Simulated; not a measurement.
Crystal: AlN.

```
Al N
1.0
     0.00000    2.03452    2.03452
     2.03452    0.00000    2.03452
     2.03452    2.03452    0.00000
Al N
1 1
Direct
  0.50000 0.50000 0.50000
  0.00000 0.00000 0.00000
```

Measurements of this composition are mostly on another form, of space group No. 186.

Base run:

```yaml
Program: an electronic-structure code
Functional: PBEsol
Potentials_or_basis: all-electron LAPW, scalar-relativistic
Cutoff: 322 eV (chosen from the basis error)
Basis_error_allowed: 0.001 eV/atom
k_mesh: 11 × 11 × 11
Occupations: fermi-dirac, width 0.05 eV
Spin: no spin polarisation
```

Its results: band gap on the k mesh 4.50 eV, indirect (least direct gap 5.39 eV); pressure -4.4 GPa.

**Question.** The run is repeated on the same cell with these changes: functional from PBEsol to r2SCAN. What comes out?

**Answer.** Band gap on the k mesh 5.43 eV, indirect (least direct gap 6.23 eV); pressure -5.9 GPa.

r2SCAN gives the wider gap, since meta-GGAs in the generalised Kohn-Sham scheme recover part of the derivative discontinuity.

Caveats: the mesh misses the band edges, which the band path finds closer together.

Wall time of the runs with 2 atoms in the input: PBEsol band structure, 4.2 s; r2SCAN band structure, 5.5 s. They ran on one thread of Intel Xeon 6975P-C (Granite Rapids). This isn't a like-for-like benchmark. The hosts were shared with other jobs. The program was a development build.
